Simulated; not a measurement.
# AgBr: optics runs under varied settings, part 2 of 2

Which of these optics inputs for AgBr end well? Each is run as it stands.

Plane waves, PAW; the settings change from run to run, as each input shows.

## (4) Try 3

The COD entry's cell or inner coordinates are ideal or old and differ from later refinements, so a difference from it is no clean test against experiment.

File input.yaml:

```yaml
crystal:
  lattice:
    - [0.0, 2.8927622861, 2.8927622861]
    - [2.8927622861, 0.0, 2.8927622861]
    - [2.8927622861, 2.8927622861, 0.0]
  atoms:
    - { symbol: Ag, position: [0.0, 0.0, 0.0] }
    - { symbol: Br, position: [0.5, 0.5, 0.5] }
kpoints:
  mp_grid: { grid: [4, 4, 4] }
hamiltonian:
  xc: r2scan
scf:
  occupations: { method: fixed }
output:
  optics:
    e_range: [0.5, 10]
    de: 0.05
    sigma: 0.4
    scissors: 0.6
    scheme: fermi_dirac
    bands: { spectra_wanted_up_to: 10 }
```

Launch:

```bash
$ dft run input.yaml --threads 4 --pin off --max-ram 3686MiB --backend cpu --events-out ev --progress --plain --runs-dir out
```

Log:

```text
Warning: RAYON_NUM_THREADS=4 ignored (pool sized by the plan → 4); use --threads N
Engine: dft, aarch64-unknown-linux-gnu
Pseudopotentials: kind: paw
Pseudopotential: Ag, paw, valence charge 19, recommended cutoff 500 eV (meta_gga), Ag.paw
Pseudopotential: Br, paw, valence charge 7, recommended cutoff 500 eV (meta_gga), Br.paw
Functional definition: r2SCAN
  parameter k0 = 0.174
  parameter k1 = 0.065
  parameter a1 = 4.9479
  exchange = r2scan_x(k0 = k0, k1 = k1, a1 = a1)
  correlation = r2scan_c
Crystal: 2 atoms, lattice volume = 48.414 Å³
Basis set: ecut = 500 eV, 1243 PW (Γ), exchange–correlation on 120×120×120 points (64 copies of the dense FFT grid, shifted against one another)
Bands: 17, of which v1, the nominal top of the filled ones, is band 13 counted from 1 (12 counted from 0)
Symmetry: 48 space group operations
Space group: Fm-3m (ITA 225), of the structure as read, at distance tolerance 3.6e-5 Å
k-points: 8 of 64
Non-local potential: Ag, projectors of the file, l = 0: 3, l = 1: 2, l = 2: 2, l = 3: 1
Non-local potential: Br, projectors of the file, l = 0: 2, l = 1: 2, l = 2: 2
PAW form: soft (Blöchl's): semilocal exchange-correlation on the pseudo side does not see the compensation charge
PAW frozen core: Ag, regenerated for the run's functional (the file was generated under x = pbe(κ = 0.804, μ = 0.2195149727645171), c = pbe(β = 0.06672455060314922))
PAW frozen core: Br, regenerated for the run's functional (the file was generated under x = pbe(κ = 0.804, μ = 0.2195149727645171), c = pbe(β = 0.06672455060314922))
PAW one-centre angular grid: Ag, 590 points (default); XC on 160 Gauss nodes
PAW one-centre angular grid: Br, 302 points (default); XC on 160 Gauss nodes
Initial density: superposition of atomic densities (neutral atoms: chi_scale 0, normalization atom), corrected by the library's trained network
Initial wavefunctions: pseudopotential atomic-orbital guess
Functional: x = r2scan, c = r2scan; τ floored in thin density (d = 2e-4 eV/Å³)
SCF iter   1: F=—  HF=-10397.698169 eV  |F-HF|=—  |Δ(HF+E_count)|=         —  Δρ=7.75e-3  dr2=2.57e-2  dr2_τ=5.38e-3  ethr=1.77e-3  ⟨swp⟩=5.0  Hψ=572  notcnv=0  defer=14
preconditioner: auto → none  [insulator: Δε(μ)=1.350 eV  Ē_g=11.239 eV  n_scr=14 (ndim 8)  ℏωp=22.6 eV  f_vac=0.025  ε∞_Penn≈5.1]
SCF iter   2: F=—  HF=-10397.697801 eV  |F-HF|=—  |Δ(HF+E_count)|=   3.67e-4  Δρ=3.73e-3  dr2=2.76e-3  dr2_τ=8.55e-4  ethr=9.87e-5  ⟨swp⟩=2.9  Hψ=314  notcnv=0  defer=14
SCF iter   3: F=—  HF=-10397.697844 eV  |F-HF|=—  |Δ(HF+E_count)|=   4.24e-5  Δρ=1.60e-3  dr2=7.11e-4  dr2_τ=6.00e-5  ethr=1.06e-5  ⟨swp⟩=3.0  Hψ=253  notcnv=0  defer=14
SCF iter   4: F=—  HF=-10397.697850 eV  |F-HF|=—  |Δ(HF+E_count)|=   6.20e-6  Δρ=3.60e-4  dr2=2.50e-5  dr2_τ=5.65e-6  ethr=2.73e-6  ⟨swp⟩=2.1  Hψ=199  notcnv=0  defer=14
SCF iter   5: F=—  HF=-10397.697858 eV  |F-HF|=—  |Δ(HF+E_count)|=   8.45e-6  Δρ=3.92e-5  dr2=5.35e-7  dr2_τ=4.54e-8  ethr=9.62e-8  ⟨swp⟩=2.1  Hψ=194  notcnv=0  defer=1
SCF iter   6: F=—  HF=-10397.697853 eV  |F-HF|=—  |Δ(HF+E_count)|=   5.68e-6  Δρ=5.99e-6  dr2=1.57e-8  dr2_τ=1.12e-9  ethr=2.06e-9  ⟨swp⟩=2.1  Hψ=213  notcnv=0  defer=1
SCF iter   7: F=—  HF=-10397.697853 eV  |F-HF|=—  |Δ(HF+E_count)|=   1.44e-9  Δρ=5.06e-7  dr2=1.26e-10  dr2_τ=1.99e-11  ethr=6.03e-11  ⟨swp⟩=2.0  Hψ=232  notcnv=0  defer=1
SCF iter   8: F=-10397.697853 eV  HF=-10397.697853 eV  |F-HF|=5.46e-12  |Δ(HF+E_count)|=  1.27e-11  Δρ=5.53e-8  dr2=1.31e-12  dr2_τ=3.19e-13  ethr=1.00e-12  ⟨swp⟩=4.8  Hψ=491  notcnv=0
SCF 1 converged in 8 iterations: F = -10397.697853 eV  dr2 = 1.31e-12
NSCF: frozen V_eff on 8 k-points
Optics k sum: 0 of 8 k-points
[...]
NSCF: frozen V_eff on 1 k-points
output.optics: what the bands over the 27 summed would add to eps1, eps2 and the energy-loss function is held between a lower and an upper bound (7 Lanczos steps). eps1, eps2 and their loss function (loss_summed_bands) are given on every row as the summed bands alone make them. Along an axis, on a row where the two bounds hold the loss function to about 1 % of the greater of itself and 0.5 % of |1/eps|, its cell (loss_completed) is given, with the completed eps1 and eps2 that it is formed of (a cell that is left empty reads nan in the table and null in the record). The two bounds hold it so along every axis on all 191 rows up to 10.000 eV. The run works to bound the rows up to 10.000 eV and no higher ones: a peak of the loss function over that energy may be left empty with no warning. To have the run work for it, set output.optics.bands.spectra_wanted_up_to to a higher energy. perfect_screening_sum, loss_f_sum_n_eff and, beside carriers, perfect_screening_limit are those of loss_summed_bands: over the bounded function the two sums would run over rows that are not all bounded, and lack what the bands left out lay past the top of the energy grid. Bounded is said of the bands left out alone, which are those that the basis at basis.ecutwfc holds: it says nothing of that cutoff, of the k-point mesh, of what the sum inside its cells errs by (eps2_relative_error), of the factors of all_electron_strengths, nor of how far the SCF is converged. The bands left out are taken at the k-points, and what their mean over the points' cells stands off that by is in neither bound: the run's estimate of it, which the test of a row counts in, is 0.04 % of |eps| at the most among the values given; where the mean stood off by over 0.5 % the points' spread read 0.1 to 3 times that
SCF converged after 8 iterations
Free energy (F): -10397.697853 eV
Harris-Foulkes:  -10397.697853 eV  (|F-HF|=5.46e-12)
Internal energy: -10397.697853 eV  (E = F + TS)
E sigma→0 (E₀):  -10397.697853 eV
Fermi energy:    7.492448 eV
--- Per-component energies (eV) ---
  E_band       = -392.891100
  E_kinetic    = 662.811988
  E_local      = -3365.794670  (includes V_loc(G=0)·N_el)
  E_nonlocal   = 155.469222
  E_hartree    = 1474.232159
  E_xc         = -427.165614
  E_vxc        = -374.138241  (∫ρ·V_xc dr)
  E_paw        = -6196.537107  (= ΣΔE_a)
  E_vpaw       = -443.913619  (= ΣTr[D̂ρ^β])
  E_aug_tail   = 0.000052  (compensation charges beyond the density's cutoff)
  E_vtau       = 24.209770  (kinetic-family band-sum trace: ∫τ·v_τ [+ j·A + Jᵃ·Aᵃ] dr)
  E_ewald      = -2700.046378
  E_core_change = -0.667504  (= ΣΔE_core)
  E_smearing   = -0.000000  (= −TS)
  E_closure    = -0.000000  (closes the sum)
  Σ components = -10397.697853   (vs F -10397.697853, Δ=0.00e0)
--- Band table (eV; the first three rows and the last of 8) ---
  k-point 0: bands = ["-84.8968", "-47.5785", "-47.5785", "-47.5785", "-7.9099", "4.7810", "4.7810", "4.7810", "4.7934", "4.7934", "5.5856", "5.5856", "5.5856", "8.7813", "17.9354", "17.9354", "17.9354"]
  k-point 1: bands = ["-84.8968", "-47.5792", "-47.5786", "-47.5786", "-7.7055", "3.4768", "3.8588", "3.8588", "4.9187", "4.9187", "5.2665", "6.7501", "6.7501", "10.9104", "15.2009", "16.3884", "16.3884"]
  k-point 2: bands = ["-84.8968", "-47.5800", "-47.5787", "-47.5787", "-7.4825", "2.3826", "3.3919", "3.3919", "5.0615", "5.0615", "5.4083", "7.4924", "7.4924", "11.8306", "14.6216", "14.9447", "14.9447"]
  k-point 7: bands = ["-84.8968", "-47.5795", "-47.5795", "-47.5791", "-7.4232", "3.3822", "3.6485", "3.6485", "5.1553", "5.1908", "5.2590", "5.2590", "6.0864", "11.7801", "15.3726", "15.6709", "15.6709"]
```

Run time: 3.6 s. Hardware: 4 threads of Arm Neoverse V1, shared host; peak memory 0.51 GiB.

From the head of optics.tsv:

```
# eps_inf(xx yy zz) = 5.063809 5.063809 5.063809
# eps_inf_bands = all
# eps_inf_summed_bands(xx yy zz) = 4.869182 4.869182 4.869182
# eps_inf_completed(xx yy zz) = 5.063809 5.063809 5.063809
# eps2_relative_error = 0.0023
# eps_inf_relative_error = 0.0050
# f_sum_n_eff(xx yy zz) = 11.995827 11.995827 11.995827 of n_electrons = 26.000000
# n_bands = 27
# n_bands_set_by = photon_energy
# valid_up_to_ev = 18.787375
# least_direct_gap_ev = 3.195702e0 at k(fractional) = 0.000000 0.000000 0.000000, k_point = 0, channel = 0, bands = 12 13 (counted from 0)
```

The dielectric function from optics.tsv (isotropic), one row in 11:

```csv
E (eV),ε₂ xx,ε₁ xx
1.65,0.01,5.17
2.20,0.04,5.46
2.75,0.15,5.94
3.30,0.52,6.64
3.85,1.42,7.41
4.40,2.94,7.86
4.95,5.08,7.45
5.50,6.78,5.37
6.05,6.47,2.86
6.60,5.12,1.82
7.15,4.28,1.72
7.70,3.85,1.82
8.25,3.86,2.03
8.80,4.25,1.85
9.35,4.38,1.22
9.90,4.14,0.68
```

The columns hold the bands summed alone, whose ε₁ at zero energy is 4.87, below the completed ε∞ of 5.06.

Tallest peaks of ε₂: 6.9 at 5.70 eV, 4.4 at 9.20 eV.

## (5) Try 4

File input.yaml:

```yaml
crystal:
  lattice:
    - [0.0, 2.8927622861, 2.8927622861]
    - [2.8927622861, 0.0, 2.8927622861]
    - [2.8927622861, 2.8927622861, 0.0]
  atoms:
    - { symbol: Ag, position: [0.0, 0.0, 0.0] }
    - { symbol: Br, position: [0.5, 0.5, 0.5] }
kpoints:
  mp_grid: { grid: [6, 6, 6] }
hamiltonian:
  xc: pbe
scf:
  occupations: { method: fixed }
output:
  optics:
    e_range: [0, 30]
    de: 0.05
    sigma: 0.03
    scissors: 0
    scheme: gaussian
    bands: { spectra_wanted_up_to: 30 }
```

Launch:

```bash
$ dft run input.yaml --threads 4 --pin off --max-ram 3686MiB --backend cpu --events-out ev --progress --plain --runs-dir out
```

Log:

```text
Warning: RAYON_NUM_THREADS=4 ignored (pool sized by the plan → 4); use --threads N
[... 4 set-up lines as earlier in the session ...]
Functional definition: PBE
  parameter kappa = 0.804
  parameter beta = 0.06672455060314922
  exchange = pbe_x(kappa = kappa, mu = beta*pi^2/3)
  correlation = pbe_c(beta = beta)
Crystal: 2 atoms, lattice volume = 48.414 Å³
Basis set: ecut = 420 eV, 941 PW (Γ)
Bands: 17, of which v1, the nominal top of the filled ones, is band 13 counted from 1 (12 counted from 0)
[... 2 set-up lines as earlier in the session ...]
k-points: 16 of 216
[... 7 set-up lines as earlier in the session ...]
Functional: x = pbe(κ = 0.804, μ = 0.2195149727645171), c = pbe(β = 0.06672455060314922)
SCF iter   1: F=—  HF=-10374.358196 eV  |F-HF|=—  |Δ(HF+E_count)|=         —  Δρ=3.18e-4  dr2=2.56e-5  ethr=1.77e-3  ⟨swp⟩=5.0  Hψ=1126  notcnv=0  defer=27
preconditioner: auto → none  [insulator: Δε(μ)=0.676 eV  Ē_g=10.498 eV  n_scr=14 (ndim 8)  ℏωp=22.6 eV  f_vac=0.025  ε∞_Penn≈5.7]
SCF iter   2: F=—  HF=-10374.359972 eV  |F-HF|=—  |Δ(HF+E_count)|=   1.78e-3  Δρ=2.34e-4  dr2=1.38e-5  ethr=9.84e-8  ⟨swp⟩=4.4  Hψ=893  notcnv=0  defer=31
SCF iter   3: F=—  HF=-10374.359994 eV  |F-HF|=—  |Δ(HF+E_count)|=   2.19e-5  Δρ=1.14e-4  dr2=4.64e-6  ethr=5.29e-8  ⟨swp⟩=2.1  Hψ=476  notcnv=0  defer=27
SCF iter   4: F=—  HF=-10374.359998 eV  |F-HF|=—  |Δ(HF+E_count)|=   3.88e-6  Δρ=3.23e-5  dr2=2.34e-7  ethr=1.78e-8  ⟨swp⟩=2.0  Hψ=397  notcnv=0  defer=11
SCF iter   5: F=—  HF=-10374.360014 eV  |F-HF|=—  |Δ(HF+E_count)|=   1.58e-5  Δρ=9.32e-6  dr2=3.52e-8  ethr=9.00e-10  ⟨swp⟩=2.0  Hψ=476  notcnv=0  defer=1
SCF iter   6: F=—  HF=-10374.360014 eV  |F-HF|=—  |Δ(HF+E_count)|=   8.93e-9  Δρ=2.60e-6  dr2=2.69e-9  ethr=1.35e-10  ⟨swp⟩=2.2  Hψ=415  notcnv=0  defer=1
SCF iter   7: F=—  HF=-10374.360014 eV  |F-HF|=—  |Δ(HF+E_count)|=   2.71e-9  Δρ=2.77e-7  dr2=2.68e-11  ethr=1.03e-11  ⟨swp⟩=2.0  Hψ=415  notcnv=0  defer=1
SCF iter   8: F=-10374.360014 eV  HF=-10374.360014 eV  |F-HF|=1.82e-12  |Δ(HF+E_count)|=  1.27e-11  Δρ=4.94e-8  dr2=9.95e-13  ethr=1.00e-12  ⟨swp⟩=4.6  Hψ=854  notcnv=0
SCF 1 converged in 8 iterations: F = -10374.360014 eV  dr2 = 9.95e-13
NSCF: frozen V_eff on 16 k-points
Optics k sum: 0 of 16 k-points
[...]
NSCF: frozen V_eff on 1 k-points
NSCF: frozen V_eff on 1 k-points
output.optics: what the bands over the 54 summed would add to eps1, eps2 and the energy-loss function is held between a lower and an upper bound (5 Lanczos steps). eps1, eps2 and their loss function (loss_summed_bands) are given on every row as the summed bands alone make them. Along an axis, on a row where the two bounds hold the loss function to about 1 % of the greater of itself and 0.5 % of |1/eps|, its cell (loss_completed) is given, with the completed eps1 and eps2 that it is formed of (a cell that is left empty reads nan in the table and null in the record). The two bounds hold it so along every axis on all 601 rows up to 30.000 eV. The run works to bound the rows up to 30.000 eV and no higher ones: a peak of the loss function over that energy may be left empty with no warning. To have the run work for it, set output.optics.bands.spectra_wanted_up_to to a higher energy. perfect_screening_sum, loss_f_sum_n_eff and, beside carriers, perfect_screening_limit are those of loss_summed_bands: over the bounded function the two sums would run over rows that are not all bounded, and lack what the bands left out lay past the top of the energy grid. Bounded is said of the bands left out alone, which are those that the basis at basis.ecutwfc holds: it says nothing of that cutoff, of the k-point mesh, of what the sum inside its cells errs by (eps2_relative_error), of the factors of all_electron_strengths, nor of how far the SCF is converged. The bands left out are taken at the k-points, and what their mean over the points' cells stands off that by is in neither bound: the run's estimate of it, which the test of a row counts in, is 0.03 % of |eps| at the most among the values given; where the mean stood off by over 0.5 % the points' spread read 0.1 to 3 times that
SCF converged after 8 iterations
Free energy (F): -10374.360014 eV
Harris-Foulkes:  -10374.360014 eV  (|F-HF|=1.82e-12)
Internal energy: -10374.360014 eV  (E = F + TS)
E sigma→0 (E₀):  -10374.360014 eV
Fermi energy:    7.816290 eV
--- Per-component energies (eV) ---
  E_band       = -369.336552
  E_kinetic    = 661.288481
  E_local      = -3359.673429  (includes V_loc(G=0)·N_el)
  E_nonlocal   = 153.907971
  E_hartree    = 1469.583061
  E_xc         = -447.306713
  E_vxc        = -335.730790  (∫ρ·V_xc dr)
  E_paw        = -6152.113318  (= ΣΔE_a)
  E_vpaw       = -428.295282  (= ΣTr[D̂ρ^β])
  E_aug_tail   = 0.000312  (compensation charges beyond the density's cutoff)
  E_ewald      = -2700.046378
  E_smearing   = -0.000000  (= −TS)
  E_closure    = -0.000000  (closes the sum)
  Σ components = -10374.360014   (vs F -10374.360014, Δ=0.00e0)
--- Band table (eV; the first three rows and the last of 16) ---
  k-point 0: bands = ["-82.2007", "-45.7313", "-45.7313", "-45.7313", "-7.1158", "5.1159", "5.1159", "5.1164", "5.1164", "5.1164", "5.9663", "5.9663", "5.9663", "8.4940", "17.7457", "17.7457", "17.7457"]
  k-point 1: bands = ["-82.2007", "-45.7317", "-45.7314", "-45.7314", "-7.0176", "4.4824", "4.5568", "4.5568", "5.1859", "5.1859", "5.5686", "6.6386", "6.6386", "9.7803", "15.8793", "16.9573", "16.9573"]
  k-point 2: bands = ["-82.2006", "-45.7324", "-45.7315", "-45.7315", "-6.8085", "3.2438", "3.9915", "3.9915", "5.3302", "5.3302", "5.6473", "7.4609", "7.4609", "11.3149", "14.4225", "15.3027", "15.3027"]
  k-point 15: bands = ["-82.2006", "-45.7325", "-45.7321", "-45.7319", "-6.6458", "3.8409", "3.9539", "4.2840", "5.5038", "5.5049", "5.5228", "5.5853", "6.2482", "10.8336", "15.1049", "15.9763", "16.0456"]
```

Wall time 5.4 s (4 threads of Arm Neoverse V1, shared host); peak memory 0.59 GiB.

optics.tsv begins:

```
# eps_inf(xx yy zz) = 6.310534 6.310534 6.310534
# eps_inf_bands = all
# eps_inf_summed_bands(xx yy zz) = 6.281169 6.281169 6.281169
# eps_inf_completed(xx yy zz) = 6.310534 6.310534 6.310534
# eps2_relative_error = 0.0025
# eps_inf_relative_error = 0.0038
# f_sum_n_eff(xx yy zz) = 19.040706 19.040706 19.040706 of n_electrons = 26.000000
# n_bands = 54
# n_bands_set_by = photon_energy
# valid_up_to_ev = 44.302826
# least_direct_gap_ev = 2.527624e0 at k(fractional) = 0.000000 0.000000 0.000000, k_point = 0, channel = 0, bands = 12 13 (counted from 0)
```

The dielectric function from optics.tsv (isotropic), one row in 35 (narrow peaks fall between the rows):

```
E (eV)  ε₂ xx  ε₁ xx
  2.35   0.00   8.29
  4.10  10.32  10.23
  5.85   5.22   1.82
  7.60   5.29   2.87
  9.35   4.50   0.16
 11.10   2.91  -0.52
 12.85   1.00  -0.31
 14.60   1.02   0.42
 16.35   0.93   0.42
 18.10   0.90   0.47
 19.85   0.77   0.31
 21.60   0.64   0.46
 23.35   0.52   0.66
 25.10   0.49   0.64
 26.85   0.57   0.72
 28.60   0.55   0.75
```

Tallest peaks of ε₂: 13.7 at 4.40 eV, 11.0 at 4.80 eV, 5.6 at 7.65 eV.

## (6) Summary

What follows sums up all 2 parts.

```tsv
try	settings	ended	result	fault	time
1	LDA, 1×1×1, gaussian width 0.03 eV, scissors 0 eV	converged	ε∞ 9.48; tallest peak of ε₂: 20.0 at 4.00 eV	the mesh is a single k point	3.3 s
2	PBEsol, 4×4×4, fermi-dirac width 0.03 eV, scissors 2.5 eV	converged	ε∞ 4.92; tallest peak of ε₂: 13.7 at 6.80 eV		6.5 s
3	r2SCAN, 4×4×4, fermi-dirac width 0.4 eV, scissors 0.6 eV	converged	ε∞ 5.06; tallest peak of ε₂: 6.9 at 5.70 eV		3.6 s
4	PBE, 6×6×6, gaussian width 0.03 eV, scissors 0 eV	converged	ε∞ 6.31; tallest peak of ε₂: 13.7 at 4.40 eV		5.4 s
```

**Reading.** 4 converged. Among the runs without a faulty setting ε∞ spans 4.92 (PBEsol, scissors 2.5 eV) to 6.31 (PBE, scissors 0 eV); meshes, bands summed and other settings differ too, as the inputs show. These values shouldn't be quoted for the material: the settings weren't chosen for accuracy.
